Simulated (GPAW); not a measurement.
# GaP (P6_3mc) in GPAW: further runs

One crystal, GaP, is run at these levels: LDA, RPBE+D3; tasks: equation of state, piezoelectric tensor, phonons.

All numbers are computed with GPAW 26.7.0; they aren't measurements. Logs are shortened: lines on timing, memory, paths and dates and some standing lists are left out, and cuts for length are marked. The log counts tension as positive stress, the text compression.

### Step 1. The structure

The structure is hexagonal, space group P6_3mc (No. 186). Conventional cell: a = 3.842 Å, b = 3.842 Å, c = 6.333 Å, α = 90.00°, β = 90.00°, γ = 120.00°. Around Ga (site symmetry 3m) lie 4 P at 2.36 to 2.37 Å. P (site symmetry 3m) is surrounded by 4 Ga at 2.36 to 2.37 Å.

Measurements of this composition are mostly on another form, of space group No. 216.

### Step 2. Equation of state, LDA

The input, run.py:

```python
from ase import Atoms
from ase.eos import EquationOfState
from ase.io import Trajectory
from ase.units import GPa
from gpaw import GPAW, PW, setup_paths

setup_paths.insert(0, '.')

atoms = Atoms(['Ga', 'Ga', 'P', 'P'],
              cell=[[3.8417188846, 0.0, 0.0],
                    [-1.9208594423, 3.3270261483, 0.0],
                    [0.0, 0.0, 6.33293273]],
              scaled_positions=[[0.3333333333, 0.6666666667, 0.00005449],
                                [0.6666666667, 0.3333333333, 0.50005449],
                                [0.3333333333, 0.6666666667, 0.37394551],
                                [0.6666666667, 0.3333333333, 0.87394551]],
              pbc=True)

traj = Trajectory('eos.traj', 'w')
volumes, energies = [], []
for x in [0.94, 0.96, 0.98, 1.0, 1.02, 1.04, 1.06]:
    a = atoms.copy()
    a.set_cell(atoms.cell * x**(1 / 3), scale_atoms=True)
    calc = GPAW(mode=PW(600),
                xc='LDA',
                kpts={'size': (6, 6, 3), 'gamma': True},
                occupations={'name': 'fermi-dirac', 'width': 0.05},
                setups={'Ga': 'jth', 'P': 'jth'},
                nbands=-10,
                convergence={'density': 1e-05, 'energy': 1e-05},
                maxiter=150,
                txt=f'eos-{x:.2f}.txt')
    a.calc = calc
    energies.append(a.get_potential_energy(force_consistent=True))
    volumes.append(a.get_volume())
    p = -a.get_stress()[:3].mean() / GPa
    calc.write(f'eos-{x:.2f}.gpw')
    traj.write(a)
    print(f'{x:.2f} {volumes[-1]:10.4f} A^3 {energies[-1]:14.6f} eV {p:9.3f} GPa', flush=True)

v0, e0, B = EquationOfState(volumes, energies, eos='birchmurnaghan').fit()
print(f'V0 = {v0:.4f} A^3, E0 = {e0:.6f} eV, B0 = {B / GPa:.2f} GPa')
```

Potentials or basis: JTH PAW 2.0, LDA, pw.

On the command line:

```
$ OMP_NUM_THREADS=1 python run.py
```

The program printed:

```text
__  _  _
 | _ |_)|_||  |
 |__||  | ||/\| - 26.7.0

Input parameters:
  mode=PW(ecut=600.0),
  convergence={'density': 1e-05, 'energy': 1e-05},
  kpts=MonkhorstPack(size=(6, 6, 3), gamma=True),
  maxiter=150,
  nbands=-10,
  occupations=Occupations(name='fermi-dirac', width=0.05),
  setups={'Ga': 'jth', 'P': 'jth'},
  xc=XC(name='LDA')

Diagonalizing LCAO Hamiltonian
Converting LCAO to pw mode

           P

           Ga
        P

        Ga

Atoms  # Å, Bohr magnetons
|   | symbol |         x |        y |        z |    initial magnetic moments |
|---|--------|-----------|----------|----------|-----------------------------|
| 0 |     Ga | -0.000000 | 2.172739 | 0.000338 | ( 0.0000,  0.0000,  0.0000) |
| 1 |     Ga |  1.881647 | 1.086370 | 3.102165 | ( 0.0000,  0.0000,  0.0000) |
| 2 |      P | -0.000000 | 2.172739 | 2.319828 | ( 0.0000,  0.0000,  0.0000) |
| 3 |      P |  1.881647 | 1.086370 | 5.421655 | ( 0.0000,  0.0000,  0.0000) |

Unit cell  # Å
| periodic |         x |        y |        z |  lengths |     angles |
|----------|-----------|----------|----------|----------|------------|
|      yes |  3.763294 | 0.000000 | 0.000000 | 3.763294 |  90.000000 |
|      yes | -1.881647 | 3.259109 | 0.000000 | 3.763294 |  90.000000 |
|      yes |  0.000000 | 0.000000 | 6.203653 | 6.203653 | 120.000000 |

Number of symmetries: 6
Symmetry operations  # r_c * U_cc + t_c -> r_c
|   | kind |            matrix            |
|---|------|------------------------------|
| 0 |  σ   |  1, 1, 0,  0,-1, 0,  0, 0, 1 |
| 1 |  E   |  1, 0, 0,  0, 1, 0,  0, 0, 1 |
| 2 |  C3  |  0, 1, 0, -1,-1, 0,  0, 0, 1 |
| 3 |  σ   |  0,-1, 0, -1, 0, 0,  0, 0, 1 |
| 4 |  σ   | -1, 0, 0,  1, 1, 0,  0, 0, 1 |
| 5 |  C3  | -1,-1, 0,  1, 0, 0,  0, 0, 1 |

BZ-sampling:
  Number of BZ points: 108
  Number of IBZ points: 17

  Monkhorst-Pack size: [6, 6, 3]
  Monkhorst-Pack shift: [0.08333333333333333, 0.08333333333333333, 0.0]

K-points  # in reciprocal-cell coordinates
|     |                                coordinates |     weight |
|-----|--------------------------------------------|------------|
|   0 | (  0.00000000,   0.00000000,   0.00000000) | 0.00925926 |
|   1 | (  0.00000000,   0.00000000,   0.33333333) | 0.01851852 |
|   2 | (  0.16666667,   0.00000000,  -0.33333333) | 0.05555556 |
|   3 | (  0.16666667,   0.00000000,   0.00000000) | 0.05555556 |
|   4 | (  0.16666667,   0.00000000,   0.33333333) | 0.05555556 |
|   5 | (  0.33333333,  -0.16666667,   0.00000000) | 0.05555556 |
|   6 | (  0.33333333,  -0.16666667,   0.33333333) | 0.11111111 |
|   7 | (  0.33333333,   0.00000000,  -0.33333333) | 0.05555556 |
|   8 | (  0.33333333,   0.00000000,   0.00000000) | 0.05555556 |
|   9 | (  0.33333333,   0.00000000,   0.33333333) | 0.05555556 |
| ... |                                            |            |
|  16 | (  0.50000000,   0.50000000,   0.33333333) | 0.05555556 |

Plane wave coefficients: 2563
Cutoff: 600.0 eV

Spin-components: 1 (collinear spins)
Bands:           28
Projectors:      20
Spin-degeneracy: 2
Datatype:        complex128

Parallelization:
  kpt:    1
  domain: 1
  band:   1

Density:
  Valence electrons: 36.0
  Components: 1
  Grid points: [24 24 36]
  Charge: 0.0  # |e|

Potential:
  Grid points: [24 24 36]

species:
  Ga:
    name:    Gallium
    Z:       31.0
    valence: 13
    core:    18
    charge:  0.0  # [|e|]
    compensation charges:
      type: bessel
      rc: 0.96  # [Å]
      lmax: 2
    cutoffs:
      filter: 1.11  # [Å]
      core: 2.14  # [Å]
    projectors
    | kind |    occ | energy [eV] | rcut [Å] |
    |------|--------|-------------|----------|
    |   4s |  2.000 |      -9.170 |    1.113 |
    |    s |        |      40.817 |    1.113 |
    |   4p |  1.000 |      -2.733 |    1.113 |
    |    p |        |      27.211 |    1.113 |
    |   3d | 10.000 |     -19.407 |    1.006 |
    |    d |        |       0.000 |    1.006 |

    Using partial waves for Ga as LCAO basis

  P:
    name:    Phosphorus
    Z:       15.0
    valence: 5
    core:    10
    charge:  0.0  # [|e|]
    compensation charges:
      type: sinc
      rc: 0.85  # [Å]
      lmax: 2
    cutoffs:
      filter: 0.85  # [Å]
      core: 1.86  # [Å]
    projectors
    | kind |    occ | energy [eV] | rcut [Å] |
    |------|--------|-------------|----------|
    |   3s |  2.000 |     -14.017 |    0.851 |
    |    s |        |      40.817 |    0.851 |
    |   3p |  3.000 |      -5.597 |    0.851 |
    |    p |        |      40.817 |    0.851 |

    Using partial waves for P as LCAO basis

Reference energy: -124187.896164  # eV

eigensolver:
  PPCG
  Converge bands: occupied
  niter=2

density mixing:
  MSR1-Mixer
  Pratt-step length: 0.05
  Maximum mixing coefficient: 0.75
  Old densities: 10
  SVD Regularization: 0.005
  Good broyden scale: 1.0
  Trust region scale: 1.0
  Backstep threshold: 4.0
  History deletion threshold: 6.0
  Fourier metric: weight=20.0, sigma=0.015

occupation numbers:
  Fermi-Dirac:
    width: 0.0500  # eV

poisson solver:
  ecut: 4800.0  # eV

xc functional:
  name: None

convergence criteria:
- Maximum integral of absolute [dens]ity change: 1e-05 electrons / valence electron
- Maximum [total energy] change in last 3 cyles: 1e-05 eV / valence electron
- Maximum integral of absolute [eigenst]ate change: 4e-08 eV^2 / valence electron
maximum number of iterations: 150

SCF iterations
|iter     | |      energy | eigst |  dens |
|---------|-|-------------|-------|-------|
|iter:   1| |  -21.462645 | -0.34 |       |
|iter:   2| |  -21.390439 | -1.79 | -1.18 |
|iter:   3| |  -20.938853 | -2.23 | -1.21 |
|iter:   4| |  -20.921480 | -3.01 | -1.85 |
|iter:   5| |  -20.920996 | -4.31 | -2.57 |
|iter:   6| |  -20.921061 | -5.38 | -2.94 |
|iter:   7| |  -20.921062c| -6.75 | -3.87 |
|iter:   8| |  -20.921062c| -7.60c| -4.30 |
|iter:   9| |  -20.921062c| -7.83c| -4.66 |
|iter:  10| |  -20.921062c| -8.73c| -5.60c|

Converged in 10 steps
Energy contributions relative to reference atoms: (reference = -124187.896164)

Energy contributions:
  Kinetic:          26.926139
  Coulomb:         -21.854895
  Zero:             -0.132863
  External:          0.000000
  Xc:              -25.859444
  Entropy:          -0.000000
  Spinorbit:         0.000000
  ----------------------------
  Free energy:     -20.921062
  Extrapolated:    -20.921062

dipole moment: (-0.000052, -0.000089, -11.705945)  # |e|*Ang

Fermi level: 5.820
Eigenvalues  # (at kpt = [0.000, 0.000, 0.000])
| band index |      eig [eV] | occ [0-2] |
|------------|---------------|-----------|
|          0 |        -9.824 |     2.000 |
|        ... |               |           |
|         10 |        -7.934 |     2.000 |
|         11 |        -5.654 |     2.000 |
|         12 |        -2.018 |     2.000 |
|         13 |         3.831 |     2.000 |
|         14 |         3.831 |     2.000 |
|         15 |         4.990 |     2.000 |
[... 8 lines left out ...]
|         24 |        10.691 |     0.000 |
|         25 |        13.061 |     0.000 |
|        ... |               |           |
|         27 |        13.479 |     0.000 |

Gap: 1.288 eV
Transition (v -> c):
  (s=0, k=0, n=17, [0.00, 0.00, 0.00]) -> (s=0, k=15, n=18, [0.50, 0.50, 0.00])
Direct/indirect transitions are different
Direct gap: 1.355 eV
Transition at: (s=0, k=0, n=17, [0.00, 0.00, 0.00])

Stress tensor  # eV/Ang^3
|         x |         y |         z |
|-----------|-----------|-----------|
| -0.015920 |  0.000000 |  0.000000 |
| -0.000000 | -0.015920 |  0.000000 |
|  0.000000 |  0.000000 | -0.016232 |

# Writing to eos-0.94.gpw (mode='')
```

Wall time 95 s (1 thread of Intel Xeon 6975P-C (Granite Rapids), shared host); peak memory 0.35 GiB.

What came out:

```yaml
Equilibrium_volume: 19.55 Å³/atom
Bulk_modulus_at_fixed_shape_and_positions: 91 GPa
Pressure_derivative_of_the_bulk_modulus: 4.9
```

Energy against volume, from the lowest point:
```
volume (Å³/atom)  energy (meV/atom)
          19.022               4.10
          19.427               0.00
          19.831               0.84
          20.236               6.13
          20.641              15.25
          21.046              27.80
          21.450              43.46
```

Caveat: the program truncates these outside data sets; the cell was scaled at fixed shape and fractional positions, which overstates the stiffness of a crystal with free parameters, most of all of layers and chains.

[end of part 1 of 2]
